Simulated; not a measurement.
**SnSeS under changes of volume**

One of the cells (25.975 Å³/atom); the others are scaled copies at fixed shape and fractional positions:

```
Sn Se S
1.0
     3.76020    0.00000    0.00000
    -1.88010    3.25643    0.00000
     0.00000    0.00000    6.36403
Sn Se S
1 1 1
Direct
  0.33333 0.66667 0.00765
  0.00000 0.00000 0.75771
  0.66667 0.33333 0.23464
```

The cell comes from a database or a generator and needn't be the stable form of this composition.

```yaml
Program: an electronic-structure code
Functional: PBE
Potentials_or_basis: built-in PAW
Cutoff: "420 eV (not typed: the program's choice for these potentials)"
k_mesh: 8 × 8 × 4
Occupations: fermi-dirac, width 0.05 eV
Spin: no spin polarisation
```

```csv
volume (Å³/atom),energy over the lowest point (meV/atom),pressure (GPa),gap on the mesh (eV),largest force (eV/Å)
24.417,?,?,?,?
24.936,26.98,5.1,1.07,0.689
25.456,13.12,3.5,1.03,0.466
25.975,4.35,2.0,1.00,0.260
26.495,0.14,0.6,0.96,0.072
27.015,0.00,-0.5,0.92,0.101
27.534,3.50,-1.6,0.89,0.260
```

Question: What does the run at 24.417 Å³/atom give?

Answer: Energy over the lowest point 46.53 meV/atom; pressure 7.0 GPa; gap on the mesh 1.11 eV; largest force 0.933 eV/Å.

Worked out: A Birch-Murnaghan fit of order 3 (a polynomial in V^(-2/3)) to the other rows has its minimum at 26.77 Å³/atom with B0 = V·E''(V) = 61 GPa and B' = 4.7 at fixed shape and positions, which overstates the stiffness. It gives 46.51 meV/atom at 24.417 Å³/atom, against the run's 46.53, and -dE/dV = 7.0 GPa, against 7.0. A straight line through the other rows of the gap, of slope -1.83 eV per unit of ln V, extrapolates to 1.11 eV, against the run's 1.11.

Energies are extrapolated to zero smearing.

Caveats: spin-orbit coupling is left out, which moves the levels of the heavy elements; this functional lacks dispersion, which binds the layers, so the pressure and a relaxed spacing across them are unreliable.

A mesh can miss the band edges.

Cost: 7 timed runs behind this (PBE single point; inputs of 3 atoms) needed 3.1 to 4.5 s of wall time each (median 3.3 s), on one thread of Intel Xeon at 2.3 GHz. Launch command: `dft run input.yaml --threads 1 --pin off --max-ram 3584MiB --backend cpu --events-out ev --progress --plain --runs-dir out`. The hosts were shared, so the times are rough. The program was a development build.
